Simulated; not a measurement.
# AgAu (R-3m): a series of runs

The runs below take AgAu through single point, band structure, with PBEsol.

Program: an electronic-structure code. These are calculated values, not measurements. Logs are shortened: lines on timing, memory, paths and dates and some standing lists are left out, and cuts for length are marked.

**1. The structure**

The structure is trigonal, space group R-3m (No. 166). The conventional cell has a = 2.915 Å, b = 2.915 Å, c = 14.192 Å, α = 90.00°, β = 90.00°, γ = 120.00°. Au (site symmetry -3m) has 6 Ag at 2.90 Å and 6 Au at 2.92 Å as nearest neighbours. Ag (site symmetry -3m) is surrounded by 6 Au at 2.90 Å and 6 Ag at 2.92 Å.

The cell comes from a database or a generator and needn't be the stable form of this composition.

**2. Single point, PBEsol, 17.41 Å³/atom (strain_z_fixed_volume = -0.04)**

input.yaml reads:

```yaml
crystal:
  lattice:
    - [1.4876443874, 0.8588918875, 4.5414154352]
    - [-1.4876443874, 0.8588918875, 4.5414154352]
    - [0.0, -1.717783775, 4.5414154352]
  atoms:
    - { symbol: Au, position: [0.5, 0.5, 0.5] }
    - { symbol: Ag, position: [0.0, 0.0, 0.0] }
kpoints:
  mp_grid: { grid: [11, 11, 11] }
scf:
  occupations: { method: fermi_dirac, width: 0.05 }
hamiltonian:
  xc: pbesol
  pseudopotentials: { kind: all_electron, lapw: { basis_error: 0.001 } }
output:
  forces: true
  stress: true
  eigenvalues: true
```

Potentials or basis: all-electron LAPW, scalar-relativistic.

Started as:

```bash
> dft run input.yaml --threads 1 --pin off --max-ram 3072MiB --backend cpu --events-out ev --progress --plain --runs-dir out
```

Standard output:

```text
Warning: RAYON_NUM_THREADS=1 ignored (pool sized by the plan → 1); use --threads N
LAPW: plane waves up to 8.133 Å⁻¹, error target 1.0e-3 eV per atom; small_component_spin mean_spin; Ag in spheres of 1.415 Å, 19 of its electrons in bands, Dirac shells []; Au in spheres of 1.432 Å, 43 of its electrons in bands, Dirac shells [] (how accurate: hamiltonian.pseudopotentials.lapw.basis_error, Limitations)
Engine: dft, x86_64-unknown-linux-gnu
Pseudopotentials: kind: all_electron
Pseudopotential: Au, LAPW, valence charge 43, lapw/all_electron/scalar/gaussian/Au, Koelling and Harmon's equation, gaussian nucleus
Pseudopotential: Ag, LAPW, valence charge 19, lapw/all_electron/scalar/gaussian/Ag, Koelling and Harmon's equation, gaussian nucleus
Functional definition: PBEsol
  exchange = pbesol_x
  correlation = pbesol_c
Crystal: 2 atoms, lattice volume = 34.816 Å³
Basis set: ecut = 252.03505252290626 eV, 317 PW (Γ), FFT grids on a1−a3, a2−a3, a3, exchange–correlation at level 2
Bands: 38, of which v1, the nominal top of the filled ones, is band 31 counted from 1 (30 counted from 0)
Symmetry: 12 space group operations
Space group: R-3m (ITA 166), of the structure as read, at distance tolerance 3.3e-5 Å
k-points: 146 of 1331
Non-local potential: Au, projectors of the file, none
Non-local potential: Ag, projectors of the file, none
Initial density: superposition of atomic densities (chi_scale 0.1, normalization cell, long waves kept (reshape's long-wave potential 0.01 eV rms))
Initial wavefunctions: plane waves of lowest kinetic energy (no species holds an atomic orbital)
Functional: x = pbesol(κ = 0.804, μ = 0.12345679012345678), c = pbesol(β = 0.046)
iter 1 solved again at ethr=2.52e-4 eV; its pass at ethr=1.00e-1 eV (dr2=1.56e-1 eV) is discarded
SCF iter   1: F=—  HF=-661671.326076 eV  |F-HF|=—  |Δ(HF+E_count)|=         —  Δρ=2.60e-2  dr2=1.56e-1  ethr=2.52e-4  ⟨swp⟩=2.9  Hψ=35886  notcnv=0
preconditioner: auto → LDOS  [metal: Δε(μ)=0.020 eV  Ē_g=13.480 eV  σ=0.050 eV  W_gap=0.10  n_scr=16 (ndim 8)  ℏωp=29.5 eV  f_vac=0.013  D(μ)=0.92/eV (n_scr^D=2)  β→1.0]
iter 2 solved again at ethr=1.44e-5 eV; its pass at ethr=2.52e-4 eV (dr2=8.93e-3 eV) is discarded
SCF iter   2: F=—  HF=-661671.480556 eV  |F-HF|=—  |Δ(HF+E_count)|=   1.54e-1  Δρ=5.55e-3  dr2=8.93e-3  ethr=1.44e-5  ⟨swp⟩=2.0  Hψ=29944  notcnv=0
preconditioner: auto → Kerker (q_TF=auto, 3.004 Å⁻¹)  [metal: Δε(μ)=0.013 eV  Ē_g=14.587 eV  σ=0.050 eV  W_gap=0.07  n_scr=16 (ndim 8)  ℏωp=29.5 eV  f_vac=0.007  D(μ)=0.76/eV (n_scr^D=2)  β→0.5]
SCF iter   3: F=—  HF=-661670.729053 eV  |F-HF|=—  |Δ(HF+E_count)|=   7.52e-1  Δρ=7.59e-3  dr2=1.55e-2  ethr=1.44e-5  ⟨swp⟩=3.0  Hψ=18592  notcnv=0
SCF iter   4: F=—  HF=-661670.730794 eV  |F-HF|=—  |Δ(HF+E_count)|=   1.74e-3  Δρ=5.23e-3  dr2=1.07e-2  ethr=1.44e-5  ⟨swp⟩=2.0  Hψ=15852  notcnv=0
SCF iter   5: F=—  HF=-661670.729875 eV  |F-HF|=—  |Δ(HF+E_count)|=   9.19e-4  Δρ=2.79e-3  dr2=3.18e-3  ethr=1.44e-5  ⟨swp⟩=2.0  Hψ=15248  notcnv=0
SCF iter   6: F=—  HF=-661670.730462 eV  |F-HF|=—  |Δ(HF+E_count)|=   5.87e-4  Δρ=1.22e-3  dr2=7.81e-4  ethr=5.13e-6  ⟨swp⟩=2.0  Hψ=15905  notcnv=0
SCF iter   7: F=—  HF=-661670.730461 eV  |F-HF|=—  |Δ(HF+E_count)|=   1.18e-6  Δρ=3.72e-4  dr2=2.99e-5  ethr=1.26e-6  ⟨swp⟩=2.0  Hψ=15904  notcnv=0
SCF iter   8: F=—  HF=-661670.730463 eV  |F-HF|=—  |Δ(HF+E_count)|=   2.03e-6  Δρ=1.02e-4  dr2=4.12e-6  ethr=4.83e-8  ⟨swp⟩=2.0  Hψ=15950  notcnv=0
SCF iter   9: F=—  HF=-661670.730463 eV  |F-HF|=—  |Δ(HF+E_count)|=   7.38e-8  Δρ=2.77e-5  dr2=7.79e-7  ethr=6.64e-9  ⟨swp⟩=2.0  Hψ=15950  notcnv=0
SCF iter  10: F=—  HF=-661670.730463 eV  |F-HF|=—  |Δ(HF+E_count)|=   1.36e-7  Δρ=1.48e-5  dr2=2.66e-7  ethr=1.26e-9  ⟨swp⟩=2.0  Hψ=15950  notcnv=0
SCF iter  11: F=—  HF=-661670.730463 eV  |F-HF|=—  |Δ(HF+E_count)|=   3.41e-8  Δρ=6.54e-6  dr2=3.96e-8  ethr=4.28e-10  ⟨swp⟩=2.0  Hψ=15950  notcnv=0
SCF iter  12: F=-661670.730463 eV  HF=-661670.730463 eV  |F-HF|=1.28e-9  |Δ(HF+E_count)|=   5.60e-8  Δρ=3.11e-6  dr2=2.72e-9  ethr=6.39e-11  ⟨swp⟩=2.0  Hψ=15950  notcnv=0
SCF 1 converged in 12 iterations: F = -661670.730463 eV  dr2 = 2.72e-9
SCF converged after 12 iterations
Free energy (F): -661670.730463 eV
Harris-Foulkes:  -661670.730463 eV  (|F-HF|=1.28e-9)
Internal energy: -661670.724513 eV  (E = F + TS)
E sigma→0 (E₀):  -661670.727488 eV
Entropy (-TS):   -0.005950 eV (-2.975 meV/atom)
Fermi energy:    21.264771 eV
--- Per-component energies (eV) ---
  E_band       = -4167.698883
  E_kinetic    = 740463.673456
  E_xc         = -13768.311268
  E_electrostatic = -1388366.086701  (all electrons and nuclei)
  E_smearing   = -0.005950  (= −TS)
  E_closure    = 0.000000  (closes the sum)
  E_atoms      = -661663.464635  (free atoms, spherical and without spin; not in F)
  Σ components = -661670.730463   (vs F -661670.730463, Δ=0.00e0)
  Basis errors (estimates in eV, not in F): energy 2.4e-4 per atom: plane waves 2.1e-4 (1.1e-4 summed), levels above the bands 5.7e-135, relativity 1.4e-8, radial functions 2.3e-5, core shells 8.6e-7; eigenvalues (radial functions only) 5.7e-6; not estimated: angular momenta, meshes, grids; target (lapw.basis_error) 1.0e-3; muffin-tin radii Ag 1.415 Å, Au 1.432 Å
--- Forces (eV/Å), atoms counted from 1 ---
  atom   1  Au    -0.00000000     0.00000000    -0.00000000
  atom   2  Ag    -0.00000000    -0.00000000    -0.00000000
  max |Σ_I F_I| component: 1.89e-29 eV/Å
--- Stress (GPa, compression-positive) ---
       -6.316540      -0.000000      -0.000000
       -0.000000      -6.316540       0.000000
       -0.000000       0.000000       0.123020
  P = ⅓ Tr σ = -4.1700 GPa (-41.700 kbar)
--- Band table (eV; the first three rows and the last of 146) ---
  k-point 0: bands = ["-301.3165", "-301.3060", "-301.3060", "-301.2862", "-301.2862", "-84.2074", "-70.5750", "-57.2785", "-57.2718", "-57.2718", "-57.2586", "-57.2586", "-57.2477", "-57.2464", "-35.6330", "-35.5280", "-35.5280", "-34.0709", "-34.0334", "-34.0334", "12.3837", "14.7108", "16.3539", "16.3539", "16.4829", "16.4829", "16.9343", "17.8555", "17.8555", "18.9692", "18.9692", "21.0678", "25.4192", "35.0596", "36.2430", "37.4130", "37.4130", "39.3147"]
  k-point 1: bands = ["-301.3165", "-301.3060", "-301.3060", "-301.2862", "-301.2862", "-84.2070", "-70.5744", "-57.2784", "-57.2718", "-57.2718", "-57.2586", "-57.2586", "-57.2478", "-57.2464", "-35.6314", "-35.5372", "-35.5303", "-34.0707", "-34.0405", "-34.0352", "12.6219", "14.8607", "16.2957", "16.3909", "16.4251", "16.5962", "16.9910", "17.7745", "17.9040", "18.4166", "18.9062", "21.7954", "25.5136", "34.9518", "36.2085", "36.4030", "37.0736", "38.1961"]
  k-point 2: bands = ["-301.3165", "-301.3060", "-301.3060", "-301.2862", "-301.2862", "-84.2059", "-70.5728", "-57.2784", "-57.2719", "-57.2718", "-57.2586", "-57.2586", "-57.2479", "-57.2464", "-35.6272", "-35.5620", "-35.5366", "-34.0702", "-34.0595", "-34.0401", "13.2958", "15.2492", "16.1437", "16.1798", "16.6087", "16.9011", "17.0946", "17.5491", "17.7021", "18.0693", "18.7363", "23.0009", "25.9805", "32.5511", "35.5903", "36.2412", "36.3492", "36.9998"]
  k-point 145: bands = ["-301.3165", "-301.3060", "-301.3060", "-301.2862", "-301.2862", "-84.2070", "-70.5744", "-57.2784", "-57.2718", "-57.2718", "-57.2586", "-57.2586", "-57.2478", "-57.2464", "-35.6254", "-35.5372", "-35.5301", "-34.0779", "-34.0405", "-34.0355", "13.8622", "15.1457", "16.3192", "16.4620", "16.8159", "16.8467", "17.0354", "17.1303", "17.4019", "17.6886", "18.2399", "18.5579", "33.3219", "34.0583", "35.7462", "36.8495", "37.4899", "38.4864"]
```

Run time: 2.1 min. Hardware: 1 thread of Intel Xeon at 2.50GHz (Skylake/Cascade Lake), shared host; peak memory 0.7 GiB.

What came out:

```yaml
Free_energy: -661670.7305 eV
Pressure: -4.2 GPa
Band_gap_on_the_k_mesh: none (metal or under the smearing width)
```

**3. Single point, PBEsol, 17.41 Å³/atom (strain_z_fixed_volume = -0.02)**

input.yaml: that of step 2 with these lines changed.

```diff
@@ -2,5 +2,5 @@
   lattice:
-    - [1.4876443874, 0.8588918875, 4.5414154352]
-    - [-1.4876443874, 0.8588918875, 4.5414154352]
-    - [0.0, -1.717783775, 4.5414154352]
+    - [1.4723860929, 0.850082507, 4.6360282567]
+    - [-1.4723860929, 0.850082507, 4.6360282567]
+    - [0.0, -1.7001650142, 4.6360282567]
   atoms:
```

Potentials or basis: all-electron LAPW, scalar-relativistic.

Started as:

```bash
> dft run input.yaml --threads 1 --pin off --max-ram 3072MiB --backend cpu --events-out ev --progress --plain --runs-dir out
```

It took 1.9 min on 1 thread of Intel Xeon at 2.50GHz (Skylake/Cascade Lake), shared host; peak memory 0.69 GiB.

The run converged. Its results:

```yaml
Free_energy: -661670.7567 eV
Pressure: -4.6 GPa
Band_gap_on_the_k_mesh: none (metal or under the smearing width)
```

**4. Band structure, PBEsol**

input.yaml reads:

```yaml
crystal:
  lattice:
    - [1.4575878671, 0.8415387474, 4.7306410783]
    - [-1.4575878671, 0.8415387474, 4.7306410783]
    - [0.0, -1.6830774949, 4.7306410783]
  atoms:
    - { symbol: Au, position: [0.5, 0.5, 0.5] }
    - { symbol: Ag, position: [0.0, 0.0, 0.0] }
kpoints:
  mp_grid: { grid: [8, 8, 8] }
  band_path:
    path:
      - [0.0, 0.0, 0.0]
      - [0.5, 0.0, 0.0]
      - [0.5, 0.1877634857, -0.1877634857]
    npoints: 6
scf:
  occupations: { method: fermi_dirac, width: 0.05 }
hamiltonian:
  xc: pbesol
  pseudopotentials: { kind: all_electron, lapw: { basis_error: 0.001 } }
output:
  forces: true
  stress: true
  eigenvalues: true
```

Started as:

```bash
> dft run input.yaml --threads 1 --pin off --max-ram 3072MiB --backend cpu --events-out ev --progress --plain --runs-dir out
```

It took 45 s on 1 thread of Intel Xeon at 2.50GHz (Skylake/Cascade Lake), shared host; peak memory 0.46 GiB.

The run converged. Its results:

```yaml
Free_energy: -661670.7211 eV
Pressure: -4.5 GPa
Band_gap_along_the_path: none (metal or under the smearing width)
```

Stress tensor (GPa, compression positive):
```
-4.37  0.00  0.00
 0.00 -4.37  0.00
 0.00  0.00 -4.69
```

Levels at the corners of the path, in eV from the Fermi level:
```csv
point,band 27,band 28,band 29,band 30,band 31,band 32,band 33,band 34
Γ,-4.47,-3.30,-3.30,-2.21,-2.21,-0.51,3.48,14.42
L,-3.77,-3.27,-2.73,-1.73,0.83,1.23,5.73,5.84
B1,-3.46,-3.37,-2.60,-2.27,2.84,3.66,4.02,4.67
```

Caveat: the k mesh is thin for a metal, which can move the energy by tens of meV per atom; spin-orbit coupling is left out, which moves the levels of the heavy elements.

(Part 1 of 2 ends here.)
